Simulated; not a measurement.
A relaxation computed with an electronic-structure code, from input to last step.

```yaml
crystal:
  lattice:
    - [3.9599775219, 0.0, 0.0]
    - [0.0, 3.9599775219, 0.0]
    - [0.0, 0.0, 3.6013380482]
  atoms:
    - { symbol: "Y", position: [0.5, 0.5, 0.5] }
    - { symbol: Tl, position: [0.0, 0.0, 0.0] }
basis:
  ecutwfc: 420
kpoints:
  mp_grid: { grid: [14, 14, 14] }
hamiltonian:
  xc: pbesol
scf:
  occupations: { method: gaussian, width: 0.1 }
output:
  forces: true
  stress: true
  eigenvalues: true
relax:
  adjacent_minimum: "off"
  f_tol: 0.008
  max_steps: 40
  cell: { stress_tol: 0.015, fix: [a, b, gamma] }
```

```bash
dft run input.yaml --threads 1 --pin off --max-ram 2560MiB --backend cpu --events-out ev --progress --plain --runs-dir out
```

These are results of DFT PBEsol, scalar-relativistic, plane waves, PAW, not measurements.

Of 5 frames 5 are shown, positions in Å and forces in eV/Å; the SCF threshold varies from step to step. Steps run on the plane waves of an earlier cell, with a Pulay correction in the pressure. The basis is chosen afresh for the last frame, the zero of the energies, and at times for earlier ones too; energy and pressure can step there, also at an unchanged geometry. Where two frames share a geometry here, they differ by under 2 meV/atom and 0.3 GPa.

```xyz
2
Lattice="3.9600 0.0000 0.0000 0.0000 3.9600 0.0000 0.0000 0.0000 3.6013" Properties=species:S:1:pos:R:3:forces:R:3 pbc="T T T" step=1 free_energy_over_end_meV_per_atom=8.64 pressure_GPa=-4.10
Y     1.9800    1.9800    1.8007    0.0000    0.0000    0.0000
Tl    0.0000    0.0000    0.0000    0.0000    0.0000    0.0000
2
Lattice="3.9600 0.0000 0.0000 0.0000 3.9600 0.0000 0.0000 0.0000 3.4980" Properties=species:S:1:pos:R:3:forces:R:3 pbc="T T T" step=2 free_energy_over_end_meV_per_atom=0.14 pressure_GPa=-2.70
Y     1.9800    1.9800    1.7490    0.0000    0.0000    0.0000
Tl    0.0000    0.0000    0.0000    0.0000    0.0000    0.0000
2
Lattice="3.9600 0.0000 0.0000 0.0000 3.9600 0.0000 0.0000 0.0000 3.4749" Properties=species:S:1:pos:R:3:forces:R:3 pbc="T T T" step=3 free_energy_over_end_meV_per_atom=-0.14 pressure_GPa=-2.36
Y     1.9800    1.9800    1.7374    0.0000    0.0000    0.0000
Tl    0.0000    0.0000    0.0000    0.0000    0.0000    0.0000
2
Lattice="3.9600 0.0000 0.0000 0.0000 3.9600 0.0000 0.0000 0.0000 3.4769" Properties=species:S:1:pos:R:3:forces:R:3 pbc="T T T" step=4 free_energy_over_end_meV_per_atom=-0.14 pressure_GPa=-2.39
Y     1.9800    1.9800    1.7385    0.0000    0.0000    0.0000
Tl    0.0000    0.0000    0.0000    0.0000    0.0000    0.0000
2
Lattice="3.9600 0.0000 0.0000 0.0000 3.9600 0.0000 0.0000 0.0000 3.4769" Properties=species:S:1:pos:R:3:forces:R:3 pbc="T T T" step=5 free_energy_over_end_meV_per_atom=0.00 pressure_GPa=-2.39
Y     1.9800    1.9800    1.7385    0.0000    0.0000    0.0000
Tl    0.0000    0.0000    0.0000    0.0000    0.0000    0.0000
```

The run took 79 s on 1 thread of Arm Neoverse V1, on a shared host, peak memory 0.47 GiB.

Spin–orbit coupling is left out, which can shift energies with elements as heavy as these.